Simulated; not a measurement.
# Convex hull of Si–Ge

Level of theory: DFT PBE, scalar-relativistic, plane waves, PAW. All cells share a 420 eV cutoff and Γ-centred k meshes spaced at most about 0.3 Å⁻¹ (about 0.25 or finer for metals, 2π included). No spin polarisation.

Energies over the elements count from the elements' standard structures at the same level, with no fitted energy shifts.

Temperature and zero-point effects are left out. For metals, differences of a few meV/atom aren't resolved. Kohn–Sham gaps at this level usually fall short of measured ones. The zero gap of SiGe7 P-4m2 may come from the functional, which often closes small gaps.

Database cells and invented structures were relaxed alike (other known phases may be missing); the table has the lowest at each composition. Materials Project cells can be hypothetical. The lowest database cells of Si (-0.001) and Ge (-0.003) lie slightly below the reference, and the hull starts from those values.

```csv
phase,lowest structure,reached from,V (Å³/atom),ΔE_f (eV/atom),above hull (eV/atom),gap on mesh (eV)
Si7Ge,P-43m (No. 215),a Materials Project cell,20.8,0.007,0.008,0.42
Si4Ge,I4_1/a (No. 88),a cell proposed by chemical analogy,21.0,0.008,0.009,0.72
Si3Ge,I-42d (No. 122),a cell proposed by chemical analogy,21.2,0.011,0.013,0.59
Si5Ge2,R32 (No. 155),random cell,23.3,0.192,0.193,0.72
Si2Ge,P-4n2 (No. 118),"3-, 4-connected net, elements by coordination",18.1,0.439,0.441,0.00
Si3Ge2,P6/mmm (No. 191),Si/Ge ordered on a cell of Si,16.8,0.326,0.327,0.00
Si4Ge3,R-3 (No. 148),a cell proposed by chemical analogy,21.7,0.012,0.014,0.71
SiGe,F-43m (No. 216),a Materials Project cell,21.9,0.027,0.029,0.64
Si2Ge3,P4/mmm (No. 123),random cell,25.8,0.875,0.877,0.00
SiGe2,R-3m (No. 166),"a relaxed cell, shaken at random and relaxed again",18.0,0.312,0.314,0.00
SiGe3,I-42d (No. 122),a cell proposed by chemical analogy,22.9,0.012,0.014,0.37
SiGe4,Cmmm (No. 65),random cell,25.9,0.466,0.469,0.00
SiGe7,P-4m2 (No. 115),a cell proposed by chemical analogy,23.4,0.007,0.010,0.00
```

No compound lies below the elements; the nearest is Si7Ge at 0.007 eV/atom. Within 10 meV/atom of the hull, too near to call: Si7Ge, Si4Ge, SiGe7.

Si3Ge in this cell would release 13 meV/atom by parting into 75.0 % Si + 25.0 % Ge (shares of atoms). Si4Ge3 in this cell would release 14 meV/atom by parting into 57.1 % Si + 42.9 % Ge (shares of atoms). SiGe3 in this cell would release 14 meV/atom by parting into 25.0 % Si + 75.0 % Ge (shares of atoms). Some structure types and database cells were kept out of the candidates from the start, so a known form may be missing.
